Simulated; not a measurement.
Crystal: ThSi2.

```
Th Si
1.0
    -2.06300    2.06300    7.17300
     2.06300   -2.06300    7.17300
     2.06300    2.06300   -7.17300
Th Si
2 4
Direct
  0.75000 0.25000 0.50000
  0.00000 0.00000 0.00000
  0.58350 0.58350 0.00000
  0.33350 0.83350 0.50000
  0.16650 0.66650 0.50000
  0.41650 0.41650 0.00000
```

| Property | Result |
| --- | --- |
| Program | unnamed code |
| Task | relaxation of cell and atoms |
| Functional | PBEsol |
| Potentials or basis | built-in PAW |
| Cutoff | 420 eV (not typed: the program's choice for these potentials) |
| k mesh | 7 × 7 × 7 |
| Occupations | fermi-dirac, width 0.05 eV |
| Spin | no spin polarisation |

At the start: volume 20.35 Å³/atom.

**Question.** Where does the relaxation end?

**Answer.** It ends after 6 steps and the volume is 19.97 Å³/atom (-1.9 %); space group I4_1/amd (No. 141, to 0.05 Å).

Step by step:
```tsv
step	energy change (eV)	largest force (eV/Å)	volume (Å³)
1	0.0000	0.0576	122.11
2	-0.0121	0.0061	118.31
3	-0.0197	0.0207	119.86
4	-0.0198	0.0133	119.78
5	-0.0198	0.0006	119.80
6	-0.0194	0.0006	119.80
```

Final structure:
```xyz
6
Lattice="-2.0415 2.0415 7.1863 2.0415 -2.0415 7.1863 2.0415 2.0415 -7.1863" Properties=species:S:1:pos:R:3 pbc="T T T"
Th    0.0000    2.0415    3.5931
Th    0.0000    0.0000    0.0000
Si    0.0000    0.0000    8.3782
Si    2.0415    0.0000    4.7851
Si    2.0415    0.0000    2.4012
Si    0.0000    0.0000    5.9943
```

Caveat: the plane-wave basis is chosen anew once the cell has moved, so the energies of steps on either side of that aren't comparable; the PAW data sets come from PBE, with cores solved anew for the run's functional, which leaves a small shift of forces and pressure.

Time and hardware: the PBEsol cell relaxation behind this (6 atoms in its input) took 42 s (wall time) on 2 threads of Arm Neoverse V1, with a peak memory of 0.49 GiB. Launch command: `dft run input.yaml --threads 2 --pin off --max-ram 5632MiB --backend cpu --events-out ev --progress --plain --runs-dir out`. The host was shared, so the time is rough. The program was a development build.
